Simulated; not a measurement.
# Zinc, hcp under LDA: testing the Fermi-Dirac smearing

A convergence test of the Fermi-Dirac smearing width. The geometry was relaxed under LDA beforehand and stays fixed; 6 values are run, from 0.01 to 1.0 eV. Wanted are the values from which on the energy stays within 10 and 1 meV/atom, and the pressure within 0.5 GPa, of the narrowest run. Within the series other settings stay, but some runs also write fields, which adds to their time. Spin polarisation is left out.

Program: an electronic-structure code. Level of theory: DFT LDA, plane waves with PAW, scalar-relativistic. These are calculated values, not measurements.

## Step 1: The system as given

The structure is hexagonal, space group P6_3/mmc (No. 194). Conventional cell: a = 2.571 Å, b = 2.571 Å, c = 4.736 Å, α = 90.00°, β = 90.00°, γ = 120.00°. Around Zn (site symmetry -6m2) lie 12 Zn at 2.57 to 2.79 Å.

Structure file:

```xyz
2
Lattice="2.5710 0.0000 0.0000 -1.2855 2.2265 0.0000 0.0000 0.0000 4.7362" Properties=species:S:1:pos:R:3 pbc="T T T"
Zn    0.0000    1.4844    1.1840
Zn    1.2855    0.7422    3.5521
```

## Step 2: With a width of 0.01 eV

The run at 0.01 eV.

The input, input.yaml:

```yaml
crystal:
  lattice:
    - [2.5709734941, 0.0, 0.0]
    - [-1.285486747, 2.2265283583, 0.0]
    - [0.0, 0.0, 4.7361908757]
  atoms:
    - { symbol: Zn, position: [0.3333333333, 0.6666666667, 0.25] }
    - { symbol: Zn, position: [0.6666666667, 0.3333333333, 0.75] }
hamiltonian:
  xc: lda
  pseudopotentials:
    kind: paw
    paw:
      Zn: "pseudopotentials/Zn.paw"
basis:
  ecutwfc: 420
  fft_grid_basis: typed
kpoints:
  mp_grid: { grid: [14, 14, 7], shift: [0, 0, 0] }
magnetization:
  spin_polarized: false
scf:
  occupations: { method: fermi_dirac, width: 0.01 }
  lower_state_search: "off"
output:
  stress: true
```

On the command line:

```
> dft run input.yaml --threads 2 --pin off --max-ram 5120MiB --backend cpu --events-out ev --progress --plain --runs-dir out
```

## Step 3: With a width of 0.03 eV

The run at 0.03 eV.

input.yaml: that of step 2 with these lines changed.

```diff
@@ -22,3 +22,3 @@
 scf:
-  occupations: { method: fermi_dirac, width: 0.01 }
+  occupations: { method: fermi_dirac, width: 0.03 }
   lower_state_search: "off"
@@ -26 +26,5 @@
   stress: true
+  write_density: true
+  write_potential: true
+  elf: true
+  volumetric_format: npy
```

## Step 4: With a width of 0.2 eV

The run at 0.2 eV.

input.yaml: that of step 3 with these lines changed.

```diff
@@ -22,3 +22,3 @@
 scf:
-  occupations: { method: fermi_dirac, width: 0.03 }
+  occupations: { method: fermi_dirac, width: 0.2 }
   lower_state_search: "off"
@@ -26,5 +26 @@
   stress: true
-  write_density: true
-  write_potential: true
-  elf: true
-  volumetric_format: npy
```

## Step 5: With a width of 0.3 eV

The run at 0.3 eV.

input.yaml: that of step 4 with these lines changed.

```diff
@@ -22,3 +22,3 @@
 scf:
-  occupations: { method: fermi_dirac, width: 0.2 }
+  occupations: { method: fermi_dirac, width: 0.3 }
   lower_state_search: "off"
@@ -26 +26,5 @@
   stress: true
+  write_density: true
+  write_potential: true
+  elf: true
+  volumetric_format: npy
```

## Step 6: With a width of 0.6 eV

The run at 0.6 eV.

input.yaml: that of step 5 with these lines changed.

```diff
@@ -22,3 +22,3 @@
 scf:
-  occupations: { method: fermi_dirac, width: 0.3 }
+  occupations: { method: fermi_dirac, width: 0.6 }
   lower_state_search: "off"
```

## Step 7: With a width of 1.0 eV

The run at 1.0 eV.

input.yaml: that of step 6 with these lines changed.

```diff
@@ -22,3 +22,3 @@
 scf:
-  occupations: { method: fermi_dirac, width: 0.6 }
+  occupations: { method: fermi_dirac, width: 1.0 }
   lower_state_search: "off"
```

(Steps that only read results are left out.)

Before running it: what results should come out?

**Answer**, as computed:

| quantity | value |
| --- | --- |
| E(σ → 0) stays within 10 meV/atom of 0.01 eV | up to 0.6 eV |
| E(σ → 0) stays within 1 meV/atom | up to 0.2 eV |
| pressure stays within 0.5 GPa | up to 0.3 eV |
| pressure at 0.01 eV | 0.00 GPa |
| energy of a separate run on a finer mesh (23×23×11) | -1.6 meV/atom from 0.01 eV |

**Reading.** The far end, 1.0 eV, lies +40.3 meV/atom and +5.3 GPa from the yardstick. The free energy F moves by -418.8 meV/atom over the range, and the estimate for σ → 0 by +40.3. In theory F falls as the square of the width under this scheme, but here the ratio is not steady: the mesh at narrow widths, or a density of states that varies over the wide ones, can both cause that. The mesh (14×14×7) is fixed, so the narrowest widths carry a k-point error of their own. The yardstick itself is unsettled by 1.6 meV/atom against the finer mesh, so the thresholds above hold only within this series, and wider smearing, which averages over more states, can land nearer the fine-mesh value than the narrowest does. The cell taken over is 11 % smaller than the measured one (15.21 Å³/atom, COD), which weighs on all values here.

**Sources of the measured values.**

Zinc: structure, compression and core levels

Zinc is a hexagonal close-packed metal whose cell is stretched along $c$, so that bonding within the basal layers is stronger than between them. The anisotropy shows in the linear thermal expansion at 6.2 GPa, $15\times10^{-6}$ K$^{-1}$ along $a$ and $65\times10^{-6}$ K$^{-1}$ along $c$, from synchrotron diffraction on foil in a diamond-anvil cell with NaCl as medium [1]; the source finds both close to ambient-pressure values [1].

Compression reduces $c/a$. At room temperature the ratio falls to $\sqrt{3}$ near 10 GPa; at 600 K this takes 10.4 GPa [1]. This is the proposed isomorphic change from hcp to hcp′, with no discernible jump in volume [1]. A third-order Birch-Murnaghan fit to room-temperature data spanning both regimes gives $V_0 = 30.6 \pm 0.1$ Å$^3$ for the two-atom cell, $B_0 = 63 \pm 2$ GPa and $B_0' = 5.6 \pm 0.4$ [1]. Thermal expansion makes this volume roughly 2% larger than that of a static lattice, and the bulk modulus correspondingly lower.

Photoemission puts the Zn $2p_{3/2}$ level of a sputtered zinc film at 1021.8 eV [2]. The L$_3$ absorption edge of a 309 nm evaporated film, read at half the slope, lies at 1021.0 eV [4]. The L$_2$ edge from the same spectrum, 1048.0 eV [4], is doubtful: it implies a $2p$ splitting of 27.0 eV, against the usual 23 eV or so.

For ten monolayers of zinc on n-type GaP(100) at 298 K, the $3d$ peak lies at $-10.6 \pm 0.1$ eV relative to the Fermi level, with its spin-orbit components unresolved [3]; this describes a supported overlayer, not bulk zinc.

Sources

[1] "High-pressure high-temperature phase diagram of zinc" (2018, arXiv:1806.09412)
[2] "Zn1−xTex Ovonic Threshold Switching Device Performance and its Correlation to Material Parameters" (2018, doi:10.1038/s41598-018-30207-0)
[3] "Ultrafast time-resolved extreme ultraviolet (XUV) photoelectron spectroscopy of hole transfer in a Zn/n-GaP Schottky junction" (2018, doi:10.1063/1.5046776)
[4] "Demonstration of Near Edge X-ray Absorption Fine Structure Spectroscopy of Transition Metals Using Xe/He Double Stream Gas Puff Target Soft X-ray Source" (2021, doi:10.3390/ma14237337)

Timing: 7 timed runs behind this (inputs of 2 atoms) took 0.81 to 2.4 s of wall time each (median 1.1 s), on 2 threads of Intel Xeon Platinum 8488C (Sapphire Rapids). The hosts were shared, so the times are rough. The program was a development build.
